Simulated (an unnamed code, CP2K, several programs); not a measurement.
Energy against volume for a 6-atom cell of YOF started from a crystallographic database, at fixed shape and fractional coordinates, computed by several methods (PBE and r2SCAN, where shown, with plane waves in the unnamed code); the cell shown is that of r2SCAN. With free coordinates or axes held, a curve is too stiff, and on another method's shape its minimum isn't the method's own volume. It is trigonal, R-3m (No. 166); a = 3.797 Å, c = 18.903 Å in the conventional setting, 13.11 Å³ an atom. Y is surrounded by 4 O at 2.26–2.27 Å and 4 F at 2.42–2.43 Å; O is surrounded by 4 Y at 2.26–2.27 Å; F is surrounded by 4 Y at 2.42–2.43 Å. (Simulation; spin polarisation is off.) Energies count from each curve's lowest point; fits are third-order Birch-Murnaghan.

```cif
data_structure
_symmetry_space_group_name_H-M 'P 1'
_symmetry_Int_Tables_number 1
_cell_length_a 6.6714
_cell_length_b 6.6714
_cell_length_c 6.6714
_cell_angle_alpha 33.063
_cell_angle_beta 33.063
_cell_angle_gamma 33.063
_cell_volume 78.65
loop_
_atom_site_label
_atom_site_type_symbol
_atom_site_fract_x
_atom_site_fract_y
_atom_site_fract_z
_atom_site_occupancy
Y1 Y 0.24153 0.24153 0.24153 1
Y2 Y 0.75847 0.75847 0.75847 1
O1 O 0.12126 0.12126 0.12126 1
O2 O 0.87874 0.87874 0.87874 1
F1 F 0.36955 0.36955 0.36955 1
F2 F 0.63045 0.63045 0.63045 1
```

Task: PBE/SZV (CP2K), on the shape of the cell shown, gives
```tsv
V (Å³/atom)	E (meV/atom)
11.536	152.95
12.323	41.59
13.109	0.00
13.896	8.91
14.682	54.49
```
What equilibrium volume and bulk modulus follow?

Result: V₀ = 13.33 Å³ an atom and B₀ = 158 GPa.

Task: PBE/DZVP (CP2K), on the shape of the cell shown, gives

| V (Å³/atom) | E (meV/atom) |
| --- | --- |
| 11.536 | 144.96 |
| 12.323 | 41.07 |
| 13.109 | 0.00 |
| 13.896 | 4.77 |
| 14.682 | 43.18 |

What equilibrium volume and bulk modulus follow?

Result: V₀ = 13.40 Å³ an atom and B₀ = 141 GPa.

light PBE (260 eV, its own mesh), on the shape of the cell shown:
```tsv
V (Å³/atom)	E (meV/atom)
12.060	49.82
12.585	20.50
13.109	12.49
13.634	0.00
14.158	19.24
14.682	44.09
```
The points scatter about a smooth fit, as a low cutoff and a light mesh can make them, so no fit is quoted.

PBE, on the shape of its own relaxed cell:
```tsv
V (Å³/atom)	E (meV/atom)
12.605	23.35
13.008	5.60
13.410	0.00
13.812	4.89
14.214	18.71
```
V₀ = 13.41 Å³ an atom and B₀ = 138 GPa.

r2SCAN, on the shape of its own relaxed cell:
```
V (Å³/atom)  E (meV/atom)
     12.323         25.11
     12.716          5.97
     13.109          0.00
     13.502          5.28
     13.896         20.18
```
V₀ = 13.11 Å³ an atom and B₀ = 152 GPa.

Wall-clock times with 6 atoms in the input, where recorded: PBE single point in the unnamed code (11 runs), 1.1 to 3.8 s each; r2SCAN single point in the unnamed code (5 runs), 8.8 to 11 s each. They ran on 2 threads of Arm Neoverse N1. The hosts were shared with other jobs. The unnamed code was a development build.
